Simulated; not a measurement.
Input file:

```yaml
crystal:
  lattice:
    - [-1.418078375, 1.8091876, 4.53290163]
    - [1.418078375, -1.8091876, 4.53290163]
    - [1.418078375, 1.8091876, -4.53290163]
  atoms:
    - { symbol: Li, position: [0.224215332, 0.224215332, 0.0] }
    - { symbol: Li, position: [0.775784668, 0.775784668, 0.0] }
    - { symbol: Pd, position: [0.0, 0.0, 0.0] }
    - { symbol: O, position: [0.1319374542, 0.6319374542, 0.5] }
    - { symbol: O, position: [0.8680625458, 0.3680625458, 0.5] }
basis:
  ecutwfc: 420
kpoints:
  mp_grid: { grid: [12, 12, 12] }
hamiltonian:
  xc: pbe
scf:
  occupations: { method: gaussian, width: 0.02 }
output:
  forces: true
  stress: true
  eigenvalues: true
  populations: true
```

It can be run as
```bash
dft run input.yaml --threads 1 --pin off --backend cpu --events-out ev --progress --plain --runs-dir out  # memory cap (--max-ram) not shown
```

The calculation used DFT PBE, scalar-relativistic, plane waves, PAW.

Abridged output (iterations and final results):

```
SCF iter   1: F=—  HF=-8515.243221 eV  |F-HF|=—  |Δ(HF+E_count)|=         —  Δρ=8.20e-3  dr2=1.46e-2  ethr=1.77e-3  ⟨swp⟩=6.1  Hψ=29045  notcnv=0
SCF iter   2: F=—  HF=-8515.241616 eV  |F-HF|=—  |Δ(HF+E_count)|=   1.61e-3  Δρ=3.79e-3  dr2=4.30e-3  ethr=4.06e-5  ⟨swp⟩=2.1  Hψ=12885  notcnv=0  defer=280
SCF iter   3: F=—  HF=-8515.241352 eV  |F-HF|=—  |Δ(HF+E_count)|=   2.63e-4  Δρ=2.40e-3  dr2=1.69e-3  ethr=1.19e-5  ⟨swp⟩=2.0  Hψ=11447  notcnv=0  defer=280
SCF iter   4: F=—  HF=-8515.241174 eV  |F-HF|=—  |Δ(HF+E_count)|=   1.79e-4  Δρ=6.94e-4  dr2=6.69e-5  ethr=4.71e-6  ⟨swp⟩=2.2  Hψ=9863  notcnv=0  defer=280
SCF iter   5: F=—  HF=-8515.241274 eV  |F-HF|=—  |Δ(HF+E_count)|=   1.00e-4  Δρ=2.08e-4  dr2=5.97e-6  ethr=1.86e-7  ⟨swp⟩=2.0  Hψ=9005  notcnv=0  defer=280
SCF iter   6: F=—  HF=-8515.241284 eV  |F-HF|=—  |Δ(HF+E_count)|=   1.04e-5  Δρ=4.96e-5  dr2=3.52e-7  ethr=1.66e-8  ⟨swp⟩=2.0  Hψ=8980  notcnv=0  defer=280
SCF iter   7: F=-8515.241285 eV  HF=-8515.241285 eV  |F-HF|=1.08e-8  |Δ(HF+E_count)|=   1.03e-6  Δρ=4.57e-6  dr2=3.85e-9  ethr=2.78e-10  ⟨swp⟩=8.4  Hψ=27021  notcnv=0
SCF 1 converged in 7 iterations: F = -8515.241285 eV  dr2 = 3.85e-9
SCF converged after 7 iterations
Free energy (F): -8515.241285 eV
Harris-Foulkes:  -8515.241285 eV  (|F-HF|=1.08e-8)
Internal energy: -8515.241285 eV  (E = F + TS)
E sigma→0 (E₀):  -8515.241285 eV
Fermi energy:    11.527301 eV
--- Per-component energies (eV) ---
  E_band       = -445.091620
  E_kinetic    = 931.285322
  E_local      = -3943.893930  (includes V_loc(G=0)·N_el)
  E_nonlocal   = 250.680979
  E_hartree    = 1590.877404
  E_xc         = -343.864314
  E_vxc        = -435.954359  (∫ρ·V_xc dr)
  E_paw        = -4111.154587  (= ΣΔE_a)
  E_vpaw       = -428.970581  (= ΣTr[D̂ρ^β])
  E_aug_tail   = 0.005166  (compensation charges beyond the density's cutoff)
  E_ewald      = -2889.177326
  E_smearing   =  0.000000  (= −TS)
--- Forces (eV/Å), atoms counted from 1 ---
  atom   1  Li     0.00000000     0.00000000     3.98888230
  atom   2  Li     0.00000000     0.00000000    -3.98888230
  atom   3  Pd     0.00000000     0.00000000     0.00000000
  atom   4  O      0.00000000     0.00000000     4.40641152
  atom   5  O      0.00000000     0.00000000    -4.40641152
--- Stress (GPa, compression-positive) ---
       90.007135       0.000000       0.000000
        0.000000       3.161101       0.000000
        0.000000       0.000000      80.541171
  P = ⅓ Tr σ = 57.9031 GPa (579.031 kbar)
--- Band table (eV; the first three rows and the last of 280) ---
  k-point 0: bands = ["-74.6455", "-40.9406", "-40.7066", "-39.6628", "-35.0468", "-34.8123", "-9.8253", "-8.2756", "1.6668", "2.0667", "4.2727", "6.0135", "6.4116", "6.6986", "7.4137", "8.3532", "8.5870", "9.9665", "13.0371", "14.0289", "14.9300", "19.7350", "20.9095"]
  k-point 1: bands = ["-74.6444", "-40.9381", "-40.7220", "-39.6622", "-35.0379", "-34.8168", "-9.7596", "-8.3637", "1.8290", "2.1862", "4.3137", "5.4699", "6.0190", "7.1646", "7.2170", "8.5945", "8.7553", "9.8856", "13.0816", "14.1879", "15.3112", "19.7415", "20.7330"]
  k-point 2: bands = ["-74.6415", "-40.9312", "-40.7639", "-39.6604", "-35.0133", "-34.8290", "-9.5786", "-8.5947", "2.2729", "2.5347", "4.4500", "4.6180", "5.3514", "6.7412", "7.7571", "8.9993", "9.0815", "9.6263", "13.2174", "14.5658", "16.2294", "19.8238", "20.3121"]
  k-point 279: bands = ["-74.6455", "-40.9427", "-40.7066", "-39.6629", "-35.0098", "-34.8457", "-9.7571", "-8.4055", "1.8150", "2.5434", "4.9981", "5.3458", "5.5978", "6.4125", "7.0261", "8.0546", "8.3560", "10.4061", "13.5888", "15.1311", "15.7926", "19.1752", "21.9941"]
--- Löwdin populations: 5 sites ---
  site symbol q [e]
     0     Li      2.3480
     1     Li      2.3480
     2     Pd     16.7203
     3      O      7.0990
     4      O      7.0990
  spilling = 0.010717 (of n_electrons = 36.000000)
```

The run converged.

The PBE single point behind this (5 atoms in its input) needed 17 s (wall time) on one thread (processor not recorded). The program was a development build.
